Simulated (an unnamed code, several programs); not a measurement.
CaC2 (Immm) from a database of computed structures, relaxed with r2SCAN in the unnamed code (plane waves, PAW): it is orthorhombic, Immm (No. 71); conventional cell a = 3.779 Å, b = 4.871 Å, c = 5.330 Å, 16.35 Å³ an atom. Around Ca lie 8 C at 2.62–2.74 Å; around C lie 1 C at 1.25 Å and 4 Ca at 2.62–2.74 Å. The cell was then scaled with its shape and fractional coordinates held, which makes it stiffer than a relaxed compression. Calculated for a static, non-magnetic cell.

```
V (Å³/atom)  E (meV/atom)
     15.368         19.69
     16.349          0.00
     16.840          4.27
     17.330         16.28
```

(1) Pass a cubic E = c₀ + c₁u + c₂u² + c₃u³, with u = V − 16.472 Å³, through these points.

(2) Where is the minimum, and what bulk modulus follows?

(3) Predict the energy and the pressure at the withheld volume, 15.859 Å³.

Answers

(1) c₀ = 0.27, c₁ = +4.459, c₂ = 18.045, c₃ = -1.7449 (meV and Å³).

(2) dE/du = 0 at u = -0.121, so V₀ = 16.35 Å³. B = V₀ d²E/dV² = 16.35 × (2c₂ + 6c₃u) = 16.35 × 37.360 = 611 meV/Å³, and 1 meV/Å³ is 0.16022 GPa: 98 GPa. A third-order Birch-Murnaghan fit to all five points gives 16.35 Å³ and 97 GPa.

(3) With u = -0.613: E ≈ 4.72 meV and P = −dE/dV ≈ +3.15 GPa. The run gives 4.68 meV and, from its stress, +3.13 GPa.

Run times: 5 of the runs behind this (r2SCAN single point; inputs of 3 atoms) needed 4.5 to 4.7 s of wall time each (median 4.6 s), on 2 threads of Arm Neoverse V1. Launch command: `dft run input.yaml --threads 2 --pin off --max-ram 2764MiB --backend cpu --events-out ev --progress --plain --runs-dir out`. The hosts were shared with other jobs. The unnamed code was a development build.
